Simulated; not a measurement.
**Te2Au**

```
CELL_PARAMETERS angstrom
3.59450 -2.20350 0.00000
3.59450 2.20350 0.00000
-0.00354 0.00000 5.06900
ATOMIC_POSITIONS crystal
Te 0.68840 0.68840 0.71220
Te 0.31160 0.31160 0.28780
Au 0.00000 0.00000 0.00000
```

Atoms are numbered in the order listed.

The conventional cell has a = 7.189 Å, b = 4.407 Å, c = 5.069 Å, α = 90.00°, β = 90.04°, γ = 90.00°. Te (atom 1) is surrounded by 3 Au at 2.67 to 2.97 Å. Au (atom 3) is surrounded by 6 Te at 2.67 to 2.97 Å.

The geometry is COD entry 9011278, unchecked; take it as a test cell.

Spin–orbit coupling is left out, though it moves levels of the heavy atoms by tenths of an eV or more.

Methods: DFT, PBE, all-electron LAPW, scalar-relativistic; DFT, PBE, PAW with the program's default frozen-core files, scalar-relativistic.

For LAPW: a Γ-centred 9×9×7 k mesh, Fermi–Dirac smearing of 0.03 eV, basis error target 0.5 meV/atom, no spin polarisation. PAW takes a cutoff of 420 eV at this cell. The runs share mesh, smearing and spin set-up. Values come from LAPW unless marked.

| Quantity | Value |
| --- | --- |
| Löwdin charges (with 0.24 e of the cell spilling out of the atomic basis, so their sizes and signs hang on that basis) | Te1 -0.10, Au3 0.45 e |
| Volume per atom | 26.77 Å³ |

**Question.** Give the computed value. Stress xx, yy, zz (compression positive).

**Answer.** 3.58, -0.70, 1.80 GPa.

**Question.** Give the computed value. Band gap.

**Answer.** none: with an odd electron count and no spin polarisation the bands can't all be full, a metal in this set-up (spin order or a larger cell could open a gap).

**Question.** Give the computed value. Bader charges (from the PAW run).

**Answer.** Te1 +0.16, Au3 -0.32 e.

**Question.** Density of states at the Fermi level (0.2 eV bin): what does the calculation give?

**Answer.** 1.43 states/eV per cell.

**Question.** Predict this quantity. Pressure at this cell.

**Answer.** 1.56 GPa.

**Question.** Give the computed value. Largest force.

**Answer.** 0.293 eV/Å on Te1.

Of two timed runs behind this (inputs of 3 atoms), the shorter took 52 s of wall time and the longer 4.1 min, on one thread (processor not recorded). The program was a development build.
